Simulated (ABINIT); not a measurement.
# GaAs (F-43m) in ABINIT: a series of runs

One crystal, GaAs, is run at these levels: LDA, HCTH407, LDA-VWN, PBE+D3(BJ), PBE+D3; tasks: equation of state, band structure.

Everything below comes from runs of ABINIT 10.8.3 (patched build). Logs are shortened: lines on timing, memory, paths and dates and some standing lists are left out, and cuts for length are marked. The log counts tension as positive stress, the text compression.

**The experiment to reproduce.**

From “Evidence of valence band perturbations in GaAsN/GaAs(001): A combined variable-angle spectroscopic ellipsometry and modulated photoreflectance investigation”, 2008, arxiv:0805.2212, for a bulk crystal of GaAs at 300 K: band gap 1.412 ± 0.01 eV (direct).

The runs below are set against these values where they give the same quantity.

## (1) The structure

The structure is cubic, space group F-43m (No. 216). The conventional cell has a = 5.654 Å, b = 5.654 Å, c = 5.654 Å, α = 90.00°, β = 90.00°, γ = 90.00°. As (site symmetry -43m) has 4 Ga at 2.45 Å as nearest neighbours. Around Ga (site symmetry -43m) lie 4 As at 2.45 Å.

## (2) Equation of state, LDA

The input, run.abi:

```
# Datasets: one volume each
ndtset 7
getwfk -1
scalecart1 3*0.9795861087
scalecart2 3*0.9864848297
scalecart3 3*0.9932883884
scalecart4 3*1.0000000000
scalecart5 3*1.0066227096
scalecart6 3*1.0131594038
scalecart7 3*1.0196128224

# Pseudopotentials
pp_dirpath "./"
pseudos "As.hgh, Ga.hgh"

# Structure
acell 3.9977696088 3.9977696088 3.9977696088 Angstrom
rprim
     0.0000000000     0.7071067812     0.7071067812
     0.7071067812     0.0000000000     0.7071067812
     0.7071067812     0.7071067812     0.0000000000
ntypat 2
znucl 33 31
natom 2
typat 1 2
xred
     0.7500000000     0.7500000000     0.7500000000
     0.0000000000     0.0000000000     0.0000000000

# Plane-wave basis
ecut 18.0

# k points
kptopt 1
ngkpt 8 8 8
nshiftk 1
shiftk 0.0 0.0 0.0

# Exchange and correlation
ixc 7

# Bands and occupations
nband 8
occopt 3
tsmear 0.05 eV

# SCF cycle
nstep 100
tolvrs 1.0e-10

# Output
iomode 3
prtwf 1
prtden 0
prteig 0
prtebands 0
```

Potentials or basis: HGH LDA.

Launch:

```
$ abinit run.abi > log 2>&1
```

run.abo:

```text
.Version 10.8.3 of ABINIT
 DATASET    1 : space group F-4 3 m (#216); Bravais cF (face-center cubic)
================================================================================
 Values of the parameters that define the memory need for DATASET  1.
     intxc =       0    ionmov =       0      iscf =       7    lmnmax =       6
     lnmax =       6     mgfft =      30  mpssoang =       3    mqgrid =    3001
     natom =       2  nloc_mem =       1    nspden =       1   nspinor =       1
    nsppol =       1      nsym =      24    n1xccc =       0    ntypat =       2
    occopt =       3   xclevel =       1
       mpw =        1058          nfft =       27000          nkpt =          29
================================================================================
================================================================================
[... 61 lines left out ...]
 DATASET    7 : space group F-4 3 m (#216); Bravais cF (face-center cubic)
================================================================================
 Values of the parameters that define the memory need for DATASET  7.
     intxc =       0    ionmov =       0      iscf =       7    lmnmax =       6
     lnmax =       6     mgfft =      30  mpssoang =       3    mqgrid =    3001
     natom =       2  nloc_mem =       1    nspden =       1   nspinor =       1
    nsppol =       1      nsym =      24    n1xccc =       0    ntypat =       2
    occopt =       3   xclevel =       1
       mpw =        1203          nfft =       27000          nkpt =          29
================================================================================
================================================================================

--------------------------------------------------------------------------------
------------- Echo of variables that govern the present computation ------------
--------------------------------------------------------------------------------
 -outvars: echo values of preprocessed input variables --------
            acell      7.5546896751E+00  7.5546896751E+00  7.5546896751E+00 Bohr
              amu      7.49215900E+01  6.97230000E+01
             ecut      1.80000000E+01 Hartree
           getwfk          -1
              ixc           7
           jdtset        1    2    3    4    5    6    7
         kptrlatt        8    0    0      0    8    0      0    0    8
          kptrlen1     5.92037525E+01
          kptrlen2     5.96206941E+01
          kptrlen3     6.00318843E+01
          kptrlen4     6.04375174E+01
          kptrlen5     6.08377775E+01
          kptrlen6     6.12328391E+01
          kptrlen7     6.16228677E+01
            natom           2
            nband           8
           ndtset           7
            ngfft          30      30      30
             nkpt          29
            nstep         100
             nsym          24
           ntypat           2
           occopt           3
           prtden           0
        prtebands           0
           prteig           0
            rprim1     0.0000000000E+00  6.9267198023E-01  6.9267198023E-01
                       6.9267198023E-01  0.0000000000E+00  6.9267198023E-01
                       6.9267198023E-01  6.9267198023E-01  0.0000000000E+00
            rprim2     0.0000000000E+00  6.9755011263E-01  6.9755011263E-01
                       6.9755011263E-01  0.0000000000E+00  6.9755011263E-01
                       6.9755011263E-01  6.9755011263E-01  0.0000000000E+00
            rprim3     0.0000000000E+00  7.0236095512E-01  7.0236095512E-01
                       7.0236095512E-01  0.0000000000E+00  7.0236095512E-01
                       7.0236095512E-01  7.0236095512E-01  0.0000000000E+00
            rprim4     0.0000000000E+00  7.0710678120E-01  7.0710678120E-01
                       7.0710678120E-01  0.0000000000E+00  7.0710678120E-01
                       7.0710678120E-01  7.0710678120E-01  0.0000000000E+00
            rprim5     0.0000000000E+00  7.1178974407E-01  7.1178974407E-01
                       7.1178974407E-01  0.0000000000E+00  7.1178974407E-01
                       7.1178974407E-01  7.1178974407E-01  0.0000000000E+00
            rprim6     0.0000000000E+00  7.1641188486E-01  7.1641188486E-01
                       7.1641188486E-01  0.0000000000E+00  7.1641188486E-01
                       7.1641188486E-01  7.1641188486E-01  0.0000000000E+00
            rprim7     0.0000000000E+00  7.2097514092E-01  7.2097514092E-01
                       7.2097514092E-01  0.0000000000E+00  7.2097514092E-01
                       7.2097514092E-01  7.2097514092E-01  0.0000000000E+00
          spgroup         216
           tolvrs      1.00000000E-10
           tsmear      1.83746611E-03 Hartree
            typat      1  2
           xangst1     4.1537144872E+00  4.1537144872E+00  4.1537144872E+00
                       0.0000000000E+00  0.0000000000E+00  0.0000000000E+00
           xangst2     4.1829669613E+00  4.1829669613E+00  4.1829669613E+00
                       0.0000000000E+00  0.0000000000E+00  0.0000000000E+00
           xangst3     4.2118159212E+00  4.2118159212E+00  4.2118159212E+00
                       0.0000000000E+00  0.0000000000E+00  0.0000000000E+00
           xangst4     4.2402750001E+00  4.2402750001E+00  4.2402750001E+00
                       0.0000000000E+00  0.0000000000E+00  0.0000000000E+00
           xangst5     4.2683571100E+00  4.2683571100E+00  4.2683571100E+00
                       0.0000000000E+00  0.0000000000E+00  0.0000000000E+00
           xangst6     4.2960744910E+00  4.2960744910E+00  4.2960744910E+00
                       0.0000000000E+00  0.0000000000E+00  0.0000000000E+00
           xangst7     4.3234387606E+00  4.3234387606E+00  4.3234387606E+00
                       0.0000000000E+00  0.0000000000E+00  0.0000000000E+00
            xcart1     7.8493827859E+00  7.8493827859E+00  7.8493827859E+00
                       0.0000000000E+00  0.0000000000E+00  0.0000000000E+00
            xcart2     7.9046619507E+00  7.9046619507E+00  7.9046619507E+00
                       0.0000000000E+00  0.0000000000E+00  0.0000000000E+00
            xcart3     7.9591785838E+00  7.9591785838E+00  7.9591785838E+00
                       0.0000000000E+00  0.0000000000E+00  0.0000000000E+00
            xcart4     8.0129584487E+00  8.0129584487E+00  8.0129584487E+00
                       0.0000000000E+00  0.0000000000E+00  0.0000000000E+00
            xcart5     8.0660259455E+00  8.0660259455E+00  8.0660259455E+00
                       0.0000000000E+00  0.0000000000E+00  0.0000000000E+00
            xcart6     8.1184042046E+00  8.1184042046E+00  8.1184042046E+00
                       0.0000000000E+00  0.0000000000E+00  0.0000000000E+00
            xcart7     8.1701151797E+00  8.1701151797E+00  8.1701151797E+00
                       0.0000000000E+00  0.0000000000E+00  0.0000000000E+00
             xred      7.5000000000E-01  7.5000000000E-01  7.5000000000E-01
                       0.0000000000E+00  0.0000000000E+00  0.0000000000E+00
            znucl       33.00000   31.00000

================================================================================

 chkinp: Checking input parameters for consistency, jdtset=   1.

 chkinp: Checking input parameters for consistency, jdtset=   2.
[... 33 lines left out ...]
 getcut: wavevector=  0.0000  0.0000  0.0000  ngfft=  30  30  30
         ecut(hartree)=     18.000   => boxcut(ratio)=   2.12492

--- Pseudopotential description ------------------------------------------------
- pspini: atom type   1  psp file is ./As.hgh
    3    1    2    0      2001   0.00000      pspcod,pspxc,lmax,lloc,mmax,r2well

 pspatm : COMMENT -
  the projectors are not normalized,
  so that the KB energies are not consistent with
  definition in PRB44, 8503 (1991).
  However, this does not influence the results obtained hereafter.

- pspini: atom type   2  psp file is ./Ga.hgh
    3    1    2    0      2001   0.00000      pspcod,pspxc,lmax,lloc,mmax,r2well

 pspatm : COMMENT -
  the projectors are not normalized,
  so that the KB energies are not consistent with
  definition in PRB44, 8503 (1991).
  However, this does not influence the results obtained hereafter.

   1.15248698E+02                                ecore*ucvol(ha*bohr**3)
--------------------------------------------------------------------------------

================================================================================

--- !BeginCycle
iteration_state: {dtset: 1, }
solver: {iscf: 7, nstep: 100, nline: 4, wfoptalg: 0, }
tolerances: {tolvrs: 1.00E-10, }
...
[... 1002 lines left out ...]
-Cartesian components of stress tensor (GPa)         [Pressure= -7.4349E+00 GPa]
- sigma(1 1)=  7.43492632E+00  sigma(3 2)=  0.00000000E+00
- sigma(2 2)=  7.43492632E+00  sigma(3 1)=  0.00000000E+00
- sigma(3 3)=  7.43492632E+00  sigma(2 1)=  0.00000000E+00

== END DATASET(S) ==============================================================
================================================================================

 -outvars: echo values of variables after computation  --------
            acell      7.5546896751E+00  7.5546896751E+00  7.5546896751E+00 Bohr
           etotal1    -8.6648352423E+00
           etotal2    -8.6645837866E+00
           etotal3    -8.6640477446E+00
           etotal4    -8.6632501946E+00
           etotal5    -8.6622230740E+00
           etotal6    -8.6609975716E+00
           etotal7    -8.6595952857E+00
            fcart1    -0.0000000000E+00 -0.0000000000E+00 -0.0000000000E+00
                      -0.0000000000E+00 -0.0000000000E+00 -0.0000000000E+00
            fcart2    -0.0000000000E+00 -0.0000000000E+00 -0.0000000000E+00
                      -0.0000000000E+00 -0.0000000000E+00 -0.0000000000E+00
            fcart3    -0.0000000000E+00 -0.0000000000E+00 -0.0000000000E+00
                      -0.0000000000E+00 -0.0000000000E+00 -0.0000000000E+00
            fcart4    -0.0000000000E+00 -0.0000000000E+00 -0.0000000000E+00
                      -0.0000000000E+00 -0.0000000000E+00 -0.0000000000E+00
            fcart5    -0.0000000000E+00 -0.0000000000E+00 -0.0000000000E+00
                      -0.0000000000E+00 -0.0000000000E+00 -0.0000000000E+00
[... 38 lines left out ...]
                       0.0000000000E+00  0.0000000000E+00  0.0000000000E+00
           xangst1     4.1537144872E+00  4.1537144872E+00  4.1537144872E+00
                       0.0000000000E+00  0.0000000000E+00  0.0000000000E+00
           xangst2     4.1829669613E+00  4.1829669613E+00  4.1829669613E+00
                       0.0000000000E+00  0.0000000000E+00  0.0000000000E+00
           xangst3     4.2118159212E+00  4.2118159212E+00  4.2118159212E+00
                       0.0000000000E+00  0.0000000000E+00  0.0000000000E+00
           xangst4     4.2402750001E+00  4.2402750001E+00  4.2402750001E+00
                       0.0000000000E+00  0.0000000000E+00  0.0000000000E+00
           xangst5     4.2683571100E+00  4.2683571100E+00  4.2683571100E+00
                       0.0000000000E+00  0.0000000000E+00  0.0000000000E+00
           xangst6     4.2960744910E+00  4.2960744910E+00  4.2960744910E+00
                       0.0000000000E+00  0.0000000000E+00  0.0000000000E+00
           xangst7     4.3234387606E+00  4.3234387606E+00  4.3234387606E+00
                       0.0000000000E+00  0.0000000000E+00  0.0000000000E+00
             xred      7.5000000000E-01  7.5000000000E-01  7.5000000000E-01
                       0.0000000000E+00  0.0000000000E+00  0.0000000000E+00
 Calculation completed.
```

It took 29 s on 1 thread of Arm Neoverse V2, shared host; peak memory 0.11 GiB.

What came out:

```yaml
Equilibrium_volume: "21.11 Å³/atom (rough: see the caveat)"
Bulk_modulus: 77 GPa (rough)
```

Energy against volume, from the lowest point:
```
volume (Å³/atom)  energy (meV/atom)
          21.234               0.00
          21.686               3.42
          22.138              10.71
          22.590              21.57
          23.041              35.54
          23.493              52.21
          23.945              71.29
```

Caveat: pressures at fixed basis lie under the slope of the energies; the minimum lies near or beyond the end of the volumes run; HGH potentials are hard and often keep d shells in the core, so these values are rough.

## (3) Band structure, HCTH407

The input, run.abi:

```
# Datasets: ground state, then fixed potential
ndtset 2

# Pseudopotentials
pp_dirpath "./"
pseudos "As.GGA_PBE-JTH_sp.xml, Ga.GGA_PBE-JTH.xml"

# Structure
acell 3*1.0 Angstrom
rprim
     0.0000000000     2.8268500000     2.8268500000
     2.8268500000     0.0000000000     2.8268500000
     2.8268500000     2.8268500000     0.0000000000
ntypat 2
znucl 33 31
natom 2
typat 1 2
xred
     0.7500000000     0.7500000000     0.7500000000
     0.0000000000     0.0000000000     0.0000000000

# Plane-wave basis
ecut 17.0
pawecutdg 34.0

# Exchange and correlation
ixc 27

# Bands and occupations
occopt 3
tsmear 0.05 eV

# SCF cycle
nstep 100

# Output
iomode 3
prtwf 0
prteig 0
prtebands 0
enunit 2
prtden1 1

# Dataset 1
kptopt1 1
ngkpt1 8 8 8
nshiftk1 1
shiftk1 0.0 0.0 0.0
nband1 13
tolvrs1 1.0e-9

# Dataset 2: bands along G-X-W-K-G-L-U-W-L-K
iscf2 -2
getden2 1
nband2 17
nbdbuf2 2
tolwfr2 1.0e-12
kptopt2 -9
ndivsm2 6
prteig2 1
prtvol2 -3
kptbounds2
     0.0000000000     0.0000000000     0.0000000000
     0.5000000000     0.0000000000     0.5000000000
     0.5000000000     0.2500000000     0.7500000000
     0.3750000000     0.3750000000     0.7500000000
     0.0000000000     0.0000000000     0.0000000000
     0.5000000000     0.5000000000     0.5000000000
     0.6250000000     0.2500000000     0.6250000000
     0.5000000000     0.2500000000     0.7500000000
     0.5000000000     0.5000000000     0.5000000000
     0.3750000000     0.3750000000     0.7500000000
```

Potentials or basis: JTH PAW PBE v2.0 sp.

Launch:

```
$ abinit run.abi > log 2>&1
```

Run time: 38 s. Hardware: 1 thread of Arm Neoverse V2, shared host; peak memory 0.12 GiB.

The run converged. Its results:

```yaml
Free_energy: -2346.8623 eV
Pressure: 4.4 GPa
Band_gap_on_the_k_mesh: 0.70 eV, direct
Band_gap_along_the_path: 0.70 eV, direct
Valence_electrons_inside_the_program's_atomic_spheres: As 2.82; Ga 11.10
```

Levels at the corners of the path, in eV from the valence-band top:
```csv
point,band 7,band 8,band 9,band 10,band 11,band 12
Γ,0.00,0.00,0.00,0.70,3.96,3.96
X,-6.67,-2.56,-2.56,1.94,2.02,10.35
W,-6.50,-3.34,-3.14,4.75,5.13,5.71
K,-6.49,-3.64,-2.16,2.35,4.93,8.28
Γ,0.00,0.00,0.00,0.70,3.96,3.96
L,-6.44,-1.10,-1.10,1.27,4.92,4.92
U,-6.49,-3.64,-2.16,2.35,4.93,8.28
W,-6.50,-3.34,-3.14,4.75,5.13,5.71
L,-6.44,-1.10,-1.10,1.27,4.92,4.92
K,-6.49,-3.64,-2.16,2.35,4.93,8.28
```

Caveat: the PAW data sets were made with another functional, which shifts forces and pressure a little; this set keeps more shells in the core, which shifts pressures and gaps.

(Part 1 of 2 ends here.)
